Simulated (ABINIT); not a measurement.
# GaP (P6_3mc) in ABINIT: notebook

The runs below take GaP through single point, relaxation of cell and atoms, with PBE, LDA, PBEsol.

Everything below comes from runs of ABINIT 10.8.3 (patched build). Logs are shortened: lines on timing, memory, paths and dates and some standing lists are left out, and cuts for length are marked. The log counts tension as positive stress, the text compression.

**1. Starting point**

Symmetry: P6_3mc, No. 186, hexagonal system. Conventional cell: a = 3.842 Å, b = 3.842 Å, c = 6.333 Å, α = 90.00°, β = 90.00°, γ = 120.00°. Around Ga (site symmetry 3m) lie 4 P at 2.36 to 2.37 Å. P (site symmetry 3m) is surrounded by 4 Ga at 2.36 to 2.37 Å.

Measurements of this composition are mostly on another form, of space group No. 216.

**2. Single point, PBE**

run.abi

```
# Pseudopotentials
pp_dirpath "./"
pseudos "Ga.upf, P.upf"

# Structure
acell 3*1.0
rprim
     7.2597965397     0.0000000000     0.0000000000
    -3.6298982698     6.2871682298     0.0000000000
     0.0000000000     0.0000000000    11.9675084254
ntypat 2
znucl 31 15
natom 4
typat 1 1 2 2
xred
     0.3333333333     0.6666666667     0.0000544900
     0.6666666667     0.3333333333     0.5000544900
     0.3333333333     0.6666666667     0.3739455100
     0.6666666667     0.3333333333     0.8739455100

# Plane-wave basis
ecut 36.0

# k points
kptopt 1
ngkpt 6 6 3
nshiftk 1
shiftk 0.0 0.0 0.0

# Exchange and correlation
ixc 11

# Bands and occupations
nband 22
occopt 3
tsmear 0.05 eV

# SCF cycle
nstep 100
tolvrs 1.0e-10

# Output
iomode 3
prtwf 0
prtden 0
prteig 0
prtebands 0
enunit 2
prtvol 2
```

Potentials or basis: PseudoDojo NC SR PBE v0.4.1 standard.

The run is started by

```bash
abinit run.abi > log 2>&1
```

run.abo:

```text
.Version 10.8.3 of ABINIT
 Symmetries : space group P6_3 m c (#186); Bravais hP (primitive hexag.)
================================================================================
 Values of the parameters that define the memory need of the present run
     intxc =       0    ionmov =       0      iscf =       7    lmnmax =       6
     lnmax =       6     mgfft =      72  mpssoang =       3    mqgrid =    3233
     natom =       4  nloc_mem =       1    nspden =       1   nspinor =       1
    nsppol =       1      nsym =      12    n1xccc =    2501    ntypat =       2
    occopt =       3   xclevel =       2
       mpw =        5664          nfft =      115200          nkpt =          14
================================================================================
================================================================================

--------------------------------------------------------------------------------
------------- Echo of variables that govern the present computation ------------
--------------------------------------------------------------------------------
 -outvars: echo values of preprocessed input variables --------
            acell      1.0000000000E+00  1.0000000000E+00  1.0000000000E+00 Bohr
              amu      6.97230000E+01  3.09737620E+01
             ecut      3.60000000E+01 Hartree
           enunit           2
              ixc          11
         kptrlatt        6    0    0      0    6    0      0    0    3
          kptrlen      3.59025253E+01
            natom           4
            nband          22
            ngfft          40      40      72
             nkpt          14
            nstep         100
             nsym          12
           ntypat           2
           occopt           3
           prtden           0
        prtebands           0
           prteig           0
           prtvol           2
            prtwf           0
            rprim      7.2597965397E+00  0.0000000000E+00  0.0000000000E+00
                      -3.6298982698E+00  6.2871682298E+00  0.0000000000E+00
                       0.0000000000E+00  0.0000000000E+00  1.1967508425E+01
          spgroup         186
           tolvrs      1.00000000E-10
           tsmear      1.83746611E-03 Hartree
            typat      1  1  2  2
           xangst      1.7638700721E-11  2.2180174307E+00  3.4508150422E-04
                       1.9208594410E+00  1.1090087154E+00  3.1668114444E+00
                       1.7638700721E-11  2.2180174307E+00  2.3681717579E+00
                       1.9208594410E+00  1.1090087154E+00  5.5346381208E+00
            xcart      3.3332313580E-11  4.1914454865E+00  6.5210953410E-04
                       3.6298982699E+00  2.0957227433E+00  5.9844063222E+00
                       3.3332313580E-11  4.1914454865E+00  4.4751960416E+00
                       3.6298982699E+00  2.0957227433E+00  1.0458950254E+01
             xred      3.3333333333E-01  6.6666666667E-01  5.4490000000E-05
                       6.6666666667E-01  3.3333333333E-01  5.0005449000E-01
                       3.3333333333E-01  6.6666666667E-01  3.7394551000E-01
                       6.6666666667E-01  3.3333333333E-01  8.7394551000E-01
            znucl       31.00000   15.00000

================================================================================

 chkinp: Checking input parameters for consistency.

================================================================================
== DATASET  1 ==================================================================

--- !DatasetInfo
[... 194 lines left out ...]
 length scales=  1.000000000000  1.000000000000  1.000000000000 bohr
              =  0.529177210544  0.529177210544  0.529177210544 angstroms
 Fermi (or HOMO) energy (hartree) =   0.18915   Average Vxc (hartree)=  -0.36102
 Eigenvalues (hartree) for nkpt=  14  k points:
 kpt#   1, nband= 22, wtk=  0.00926, kpt=  0.0000  0.0000  0.0000 (reduced coord)
  -0.37849   -0.37549   -0.37534   -0.37534   -0.37481   -0.37481   -0.37229   -0.37229
  -0.37154   -0.37154   -0.29947   -0.22410   -0.08429    0.11814    0.11814    0.15708
   0.16379    0.16379    0.21386    0.23110    0.29796    0.29796
      occupation numbers for kpt#   1
   2.00000    2.00000    2.00000    2.00000    2.00000    2.00000    2.00000    2.00000
   2.00000    2.00000    2.00000    2.00000    2.00000    2.00000    2.00000    2.00000
   2.00000    2.00000    0.00000    0.00000    0.00000    0.00000
 kpt#   2, nband= 22, wtk=  0.05556, kpt=  0.1667  0.0000  0.0000 (reduced coord)
  -0.37878   -0.37625   -0.37520   -0.37504   -0.37444   -0.37443   -0.37243   -0.37224
  -0.37176   -0.37145   -0.28774   -0.21471   -0.07841    0.05381    0.09378    0.09959
   0.14310    0.15082    0.24589    0.26763    0.30971    0.32018
      occupation numbers for kpt#   2
   2.00000    2.00000    2.00000    2.00000    2.00000    2.00000    2.00000    2.00000
   2.00000    2.00000    2.00000    2.00000    2.00000    2.00000    2.00000    2.00000
   2.00000    2.00000    0.00000    0.00000    0.00000    0.00000
 kpt#   3, nband= 22, wtk=  0.05556, kpt=  0.3333  0.0000  0.0000 (reduced coord)
[... 80 lines left out ...]
  -0.37913   -0.37866   -0.37438   -0.37425   -0.37389   -0.37373   -0.37242   -0.37218
  -0.37175   -0.37153   -0.22047   -0.19930   -0.08096   -0.05656    0.03269    0.06142
   0.06643    0.10294    0.24711    0.28323    0.30903    0.32836
      occupation numbers for kpt#  13
   2.00000    2.00000    2.00000    2.00000    2.00000    2.00000    2.00000    2.00000
   2.00000    2.00000    2.00000    2.00000    2.00000    2.00000    2.00000    2.00000
   2.00000    2.00000    0.00000    0.00000    0.00000    0.00000
 kpt#  14, nband= 22, wtk=  0.03704, kpt=  0.3333  0.3333  0.3333 (reduced coord)
  -0.37893   -0.37893   -0.37443   -0.37387   -0.37387   -0.37378   -0.37218   -0.37202
  -0.37202   -0.37183   -0.19778   -0.19778   -0.07777   -0.07777    0.00394    0.03545
   0.08556    0.08556    0.27586    0.27586    0.29327    0.39003
      occupation numbers for kpt#  14
   2.00000    2.00000    2.00000    2.00000    2.00000    2.00000    2.00000    2.00000
   2.00000    2.00000    2.00000    2.00000    2.00000    2.00000    2.00000    2.00000
   2.00000    2.00000    0.00000    0.00000    0.00000    0.00000
 Fermi (or HOMO) energy (eV) =   5.14708   Average Vxc (eV)=  -9.82390
 Eigenvalues (   eV  ) for nkpt=  14  k points:
 kpt#   1, nband= 22, wtk=  0.00926, kpt=  0.0000  0.0000  0.0000 (reduced coord)
 -10.29925  -10.21762  -10.21361  -10.21361  -10.19915  -10.19915  -10.13049  -10.13049
 -10.11014  -10.11014   -8.14905   -6.09813   -2.29376    3.21489    3.21489    4.27437
   4.45682    4.45682    5.81941    6.28854    8.10785    8.10787
 kpt#   2, nband= 22, wtk=  0.05556, kpt=  0.1667  0.0000  0.0000 (reduced coord)
 -10.30711  -10.23817  -10.20960  -10.20542  -10.18902  -10.18866  -10.13426  -10.12913
 -10.11603  -10.10776   -7.82967   -5.84251   -2.13372    1.46421    2.55196    2.71009
   3.89393    4.10405    6.69103    7.28267    8.42758    8.71254
 kpt#   3, nband= 22, wtk=  0.05556, kpt=  0.3333  0.0000  0.0000 (reduced coord)
 -10.32380  -10.28164  -10.19699  -10.19409  -10.16952  -10.16789  -10.14232  -10.12668
 -10.12107  -10.10215   -6.96039   -5.26886   -2.16271   -0.02316    0.22720    1.99221
   2.81568    3.50331    6.21618    7.48309    8.53815    9.15924
 kpt#   4, nband= 22, wtk=  0.02778, kpt=  0.5000  0.0000  0.0000 (reduced coord)
 -10.33168  -10.30210  -10.19179  -10.19092  -10.16098  -10.15688  -10.14698  -10.13055
 -10.11392  -10.09870   -6.15663   -5.18460   -2.36741   -1.21997    0.25487    1.70733
   1.98614    3.24899    5.98129    7.32547    8.25736    9.08648
 kpt#   5, nband= 22, wtk=  0.05556, kpt=  0.1667  0.1667  0.0000 (reduced coord)
[... 24 lines left out ...]
 -10.32289  -10.30832  -10.18873  -10.18224  -10.17351  -10.16706  -10.13722  -10.12691
 -10.11155  -10.10413   -5.92789   -5.42859   -2.45097   -1.87478    1.40668    2.00854
   2.61902    2.75189    5.98698    6.25528    7.92518    8.14317
 kpt#  12, nband= 22, wtk=  0.11111, kpt=  0.1667  0.1667  0.3333 (reduced coord)
 -10.30509  -10.28116  -10.19462  -10.19309  -10.18112  -10.17946  -10.13165  -10.12964
 -10.11779  -10.11178   -6.91095   -6.06527   -1.25293    0.00837    1.22916    1.87585
   2.64529    3.00013    7.07291    7.95184    8.96645    9.00011
 kpt#  13, nband= 22, wtk=  0.22222, kpt=  0.3333  0.1667  0.3333 (reduced coord)
 -10.31665  -10.30389  -10.18730  -10.18384  -10.17395  -10.16977  -10.13403  -10.12765
 -10.11595  -10.10994   -5.99916   -5.42316   -2.20292   -1.53902    0.88941    1.67137
   1.80772    2.80104    6.72423    7.70706    8.40911    8.93516
 kpt#  14, nband= 22, wtk=  0.03704, kpt=  0.3333  0.3333  0.3333 (reduced coord)
 -10.31129  -10.31129  -10.18873  -10.17346  -10.17346  -10.17119  -10.12759  -10.12317
 -10.12317  -10.11789   -5.38196   -5.38196   -2.11632   -2.11632    0.10729    0.96474
   2.32831    2.32831    7.50646    7.50646    7.98036   10.61320
 Total charge density [el/Bohr^3]
)     Maximum=    1.9078E+00  at reduced coord.    0.3500    0.7000    0.9444
)Next maximum=    1.9078E+00  at reduced coord.    0.3500    0.6500    0.9444
)     Minimum=    2.0175E-03  at reduced coord.    0.0000    0.0000    0.1806
)Next minimum=    2.0175E-03  at reduced coord.    0.0000    0.0000    0.6806
   Integrated=    3.6000E+01

--- !EnergyTerms
iteration_state     : {dtset: 1, }
comment             : Components of total free energy in Hartree
kinetic             :  1.30497539068289E+02
hartree             :  5.23301731555560E+01
xc                  : -4.60288086768926E+01
Ewald energy        : -9.63911332702997E+01
psp_core            :  4.31720607599823E+00
local_psp           : -1.37200978855048E+02
non_local_psp       : -7.43782377000171E+01
internal            : -1.66854240202414E+02
'-kT*entropy'       : -2.12659531410283E-09
total_energy        : -1.66854240204541E+02
total_energy_eV     : -4.54033517698545E+03
band_energy         : -7.92200854243445E+00
...

 Cartesian components of stress tensor (hartree/bohr^3)
  sigma(1 1)= -5.76838863E-05  sigma(3 2)=  0.00000000E+00
  sigma(2 2)= -5.76838865E-05  sigma(3 1)=  0.00000000E+00
  sigma(3 3)= -5.55992603E-05  sigma(2 1)= -6.23949472E-14

-Cartesian components of stress tensor (GPa)         [Pressure=  1.6767E+00 GPa]
- sigma(1 1)= -1.69711853E+00  sigma(3 2)=  0.00000000E+00
- sigma(2 2)= -1.69711854E+00  sigma(3 1)=  0.00000000E+00
- sigma(3 3)= -1.63578671E+00  sigma(2 1)= -1.83572273E-09

== END DATASET(S) ==============================================================
================================================================================

 -outvars: echo values of variables after computation  --------
            acell      1.0000000000E+00  1.0000000000E+00  1.0000000000E+00 Bohr
           etotal     -1.6685424020E+02
            fcart     -2.9671853292E-28 -1.7131052485E-28  1.1688970177E-04
                       2.9671853292E-28  1.7131052485E-28  1.1688970177E-04
                      -0.0000000000E+00 -0.0000000000E+00 -1.1688970177E-04
                      -0.0000000000E+00 -0.0000000000E+00 -1.1688970177E-04
            rprim      7.2597965397E+00  0.0000000000E+00  0.0000000000E+00
                      -3.6298982698E+00  6.2871682298E+00  0.0000000000E+00
                       0.0000000000E+00  0.0000000000E+00  1.1967508425E+01
           strten     -5.7683886265E-05 -5.7683886548E-05 -5.5599260334E-05
                       0.0000000000E+00  0.0000000000E+00 -6.2394947242E-14
           xangst      1.7638700721E-11  2.2180174307E+00  3.4508150422E-04
                       1.9208594410E+00  1.1090087154E+00  3.1668114444E+00
                       1.7638700721E-11  2.2180174307E+00  2.3681717579E+00
                       1.9208594410E+00  1.1090087154E+00  5.5346381208E+00
             xred      3.3333333333E-01  6.6666666667E-01  5.4490000000E-05
                       6.6666666667E-01  3.3333333333E-01  5.0005449000E-01
                       3.3333333333E-01  6.6666666667E-01  3.7394551000E-01
                       6.6666666667E-01  3.3333333333E-01  8.7394551000E-01
 Calculation completed.
```

Run time: 70 s. Hardware: 1 thread of Arm Neoverse V2, shared host; peak memory 0.11 GiB.

Results:

```yaml
Free_energy: -4540.3352 eV
Largest_force: 0.006 eV/Å
Band_gap_on_the_k_mesh: 1.36 eV, direct
Valence_electrons_inside_the_program's_atomic_spheres: Ga 10.83; P 2.79
```

Forces in eV/Å, atoms in the order of the input:
```
Ga   0.000  0.000  0.006
Ga   0.000  0.000  0.006
P    0.000  0.000 -0.006
P    0.000  0.000 -0.006
```

Caveat: the cutoff is too short for stress, so the log's stress isn't used; an odd mesh through Γ misses points on the zone boundary, where band edges often lie.

**3. Single point, LDA**

run.abi

```
pp_dirpath "./"
pseudos "Ga.upf, P.upf"

acell 7.2597965397 7.2597965398 11.9675084254
rprim
     1.0000000000     0.0000000000     0.0000000000
    -0.5000000000     0.8660254038     0.0000000000
     0.0000000000     0.0000000000     1.0000000000
ntypat 2
znucl 31 15
natom 4
typat 1 1 2 2
xred
     0.3333333333     0.6666666667     0.0000544900
     0.6666666667     0.3333333333     0.5000544900
     0.3333333333     0.6666666667     0.3739455100
     0.6666666667     0.3333333333     0.8739455100

ecut 36.0

kptopt 1
ngkpt 6 6 3
nshiftk 1
shiftk 0.0 0.0 0.0

ixc 7

nband 22
occopt 3
tsmear 0.05 eV

nstep 100
tolvrs 1.0e-10

iomode 3
prtwf 0
prteig 0
prtebands 0
enunit 2
prtden 1
prtvha 1
prtvclmb 1
prtpot 1
prtelf 1
```

Potentials or basis: PseudoDojo NC SR LDA v0.4.1 standard.

The run is started by

```bash
abinit run.abi > log 2>&1
```

Wall time 64 s (1 thread of Arm Neoverse V2, shared host); peak memory 0.1 GiB.

Results (log left out):

```
Free energy                                           : -4535.9933 eV
Largest force                                         : 0.006 eV/Å
Band gap on the k mesh                                : 1.19 eV, direct
Valence electrons inside the program's atomic spheres : Ga 10.85; P 2.78
```

Forces in eV/Å, atoms in the order of the input:
```
Ga   0.000  0.000 -0.006
Ga   0.000  0.000 -0.006
P    0.000  0.000  0.006
P    0.000  0.000  0.006
```

Levels at points of the mesh, in eV from the valence-band top:
| k point | band 16 | band 17 | band 18 | band 19 | band 20 | band 21 |
| --- | --- | --- | --- | --- | --- | --- |
| (0.00, 0.00, 0.00) | -0.19 | 0.00 | 0.00 | 1.19 | 1.61 | 3.55 |
| (0.50, 0.00, 0.00) | -2.77 | -2.52 | -1.22 | 1.37 | 2.73 | 3.68 |

Caveat: the cutoff is too short for stress, so the log's stress isn't used; an odd mesh through Γ misses points on the zone boundary, where band edges often lie.

**4. Relaxation of cell and atoms, PBE**

run.abi

```
# Pseudopotentials
pp_dirpath "./"
pseudos "31_Ga_13_1.9_2.4_pbe_n_v1.0.psp8, 15_P_5_1.8_1.9_pbe_n_v1.0.psp8"

# Structure
acell 3*1.0 Angstrom
rprim
     3.8417188846     0.0000000000     0.0000000000
    -1.9208594423     3.3270261483     0.0000000000
     0.0000000000     0.0000000000     6.3329327300
ntypat 2
znucl 31 15
natom 4
typat 1 1 2 2
chkprim 0
chksymtnons 0
tolsym 1.0e-6
xred
            1/3            2/3   0.0000544900
            2/3            1/3   0.5000544900
            1/3            2/3   0.3739455100
            2/3            1/3   0.8739455100

# Plane-wave basis
ecut 952.398519 eV
ecutsm 0.5

# k points
kptopt 1
ngkpt 6 6 3
nshiftk 1
shiftk 0.0 0.0 0.0

# Exchange and correlation
ixc 11

# Bands and occupations
nband 22
occopt 3
tsmear 0.05 eV

# SCF cycle
nstep 80
tolvrs 1.0e-12

# Output
iomode 3
prteig 0
prtebands 0
prtwf 0
prtden 0

# Relaxation
ionmov 2
optcell 2
ntime 50
tolmxf 2.0e-5
dilatmx 1.08
```

Potentials or basis: SPMS NC PBE v1.0.

The run is started by

```bash
abinit run.abi > log 2>&1
```

Run time: 23 min. Hardware: 1 thread of Intel Xeon Platinum 8259CL at 2.50GHz (Skylake/Cascade Lake), shared host; peak memory 0.13 GiB.

Results (log left out):

```
Free energy                            : -4395.9939 eV
Relaxed volume                         : 20.92 Å³/atom
Relaxed cell                           : a = 3.886 Å, b = 3.886 Å, c = 6.400 Å, α = 90.00°, β = 90.00°, γ = 120.00°
Space group after relaxing (to 0.05 Å) : P6_3mc (No. 186)
Energy gained by relaxing              : 5.7 meV/atom
Ionic steps                            : 9
Pressure after relaxing                : 0.0 GPa
Band gap on the k mesh                 : 1.27 eV, direct
```

Step by step:
| step | energy change (eV) | largest force (eV/Å) | pressure (GPa) | volume (Å³) |
| --- | --- | --- | --- | --- |
| 1 | 0.0000 | 0.0066 | 2.74 | 80.94 |
| 2 | -0.0101 | 0.0018 | 2.01 | 81.63 |
| 3 | -0.0227 | 0.0088 | 0.09 | 83.59 |
| 4 | -0.0227 | 0.0077 | 0.00 | 83.68 |
| 5 | -0.0227 | 0.0063 | -0.01 | 83.69 |
| 6 | -0.0227 | 0.0006 | -0.01 | 83.70 |
| 7 | -0.0227 | 0.0010 | -0.01 | 83.69 |
| 8 | -0.0227 | 0.0011 | 0.00 | 83.68 |
| 9 | -0.0227 | 0.0007 | 0.00 | 83.68 |

Final structure:
```cif
data_structure
_symmetry_space_group_name_H-M 'P 1'
_symmetry_Int_Tables_number 1
_cell_length_a 3.8855
_cell_length_b 3.8855
_cell_length_c 6.4000
_cell_angle_alpha 90.000
_cell_angle_beta 90.000
_cell_angle_gamma 120.000
_cell_volume 83.68
loop_
_atom_site_label
_atom_site_type_symbol
_atom_site_fract_x
_atom_site_fract_y
_atom_site_fract_z
_atom_site_occupancy
Ga1 Ga 0.33333 0.66667 0.99996 1
Ga2 Ga 0.66667 0.33333 0.49996 1
P1 P 0.33333 0.66667 0.37404 1
P2 P 0.66667 0.33333 0.87404 1
```

Caveat: an odd mesh through Γ misses points on the zone boundary, where band edges often lie.

[end of part 1 of 2]
